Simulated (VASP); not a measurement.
Cu3SbS4:

```xyz
8
Lattice="-2.6955 2.6955 5.3816 2.6955 -2.6955 5.3816 2.6955 2.6955 -5.3816" Properties=species:S:1:pos:R:3 pbc="T T T"
Sb    0.0000    0.0000    0.0000
Cu    0.0000    0.0000    5.3816
Cu    0.0000    2.6955    2.6908
Cu    2.6955    0.0000    2.6908
S    -1.3250    1.3250    6.7693
S     1.3706    1.3706   -1.3876
S     1.3250   -1.3250    6.7693
S     1.3250    1.3250    3.9940
```

| Quantity | Value |
| --- | --- |
| Program | VASP 6.6.1 |
| Task | relaxation of cell and atoms |
| Functional | PBEsol |
| Potentials or basis | VASP PAW PBE potentials, release 64 (Sb, Cu, S) |
| Cutoff | 600 eV |
| k mesh | 5 × 5 × 5 |
| Occupations | fermi-dirac, width 0.05 eV |
| Spin | no spin polarisation |

At the start: pressure -1.3 GPa; volume 19.55 Å³/atom.

Q: Where does the relaxation end?

A: Over 16 steps the energy falls by 23.6 meV/atom and the volume is 19.03 Å³/atom (-2.6 %); space group I-42m (No. 121, to 0.05 Å).

The path:
| step | energy change (eV) | largest force (eV/Å) | pressure (GPa) | volume (Å³) |
| --- | --- | --- | --- | --- |
| 1 | 0.0000 | 0.8650 | -1.29 | 156.41 |
| 2 | -0.1277 | 0.4937 | -0.17 | 152.88 |
| 3 | -0.1570 | 0.1319 | 2.13 | 148.11 |
| 4 | -0.1661 | 0.2022 | 1.56 | 149.51 |
| 5 | -0.1869 | 0.0668 | -0.47 | 153.07 |
| 6 | -0.1878 | 0.0734 | -0.37 | 152.44 |
| 7 | -0.1877 | 0.0794 | -0.12 | 152.20 |
| 8 | -0.1877 | 0.0774 | -0.12 | 152.27 |
| 9 | -0.1878 | 0.0752 | -0.10 | 152.36 |
| 10 | -0.1889 | 0.0326 | -0.05 | 152.18 |
| 11 | -0.1890 | 0.0207 | 0.05 | 151.98 |
| 12 | -0.1891 | 0.0071 | 0.03 | 152.05 |
| 13 | -0.1891 | 0.0060 | 0.09 | 152.06 |
| 14 | -0.1891 | 0.0162 | 0.00 | 152.12 |
| 15 | -0.1891 | 0.0081 | 0.06 | 152.07 |
| 16 | -0.1891 | 0.0045 | -0.03 | 152.27 |

Final structure:
```
Sb Cu S
1.0
    -2.67239    2.67239    5.33031
     2.67239   -2.67239    5.33031
     2.67239    2.67239   -5.33031
Sb Cu S
1 3 4
Direct
  0.00000 0.00000 0.00000
  0.50000 0.50000 0.00000
  0.75000 0.25000 0.50000
  0.25000 0.75000 0.50000
  0.86694 0.40018 0.00000
  0.13306 0.13306 0.53324
  0.40018 0.86694 0.00000
  0.59982 0.59982 0.46676
```

Caveat: the PAW data sets were made with another functional, which shifts forces and pressure a little; the run has no spin polarisation.

Run time: the PBEsol cell relaxation behind this (8 atoms in its input) took 26 min of wall time on one MPI rank of AMD EPYC 9R45 (Zen 5). The command was `mpirun -np 1 vasp_std > vasp.out`. The host was shared with other jobs, which can slow a run.
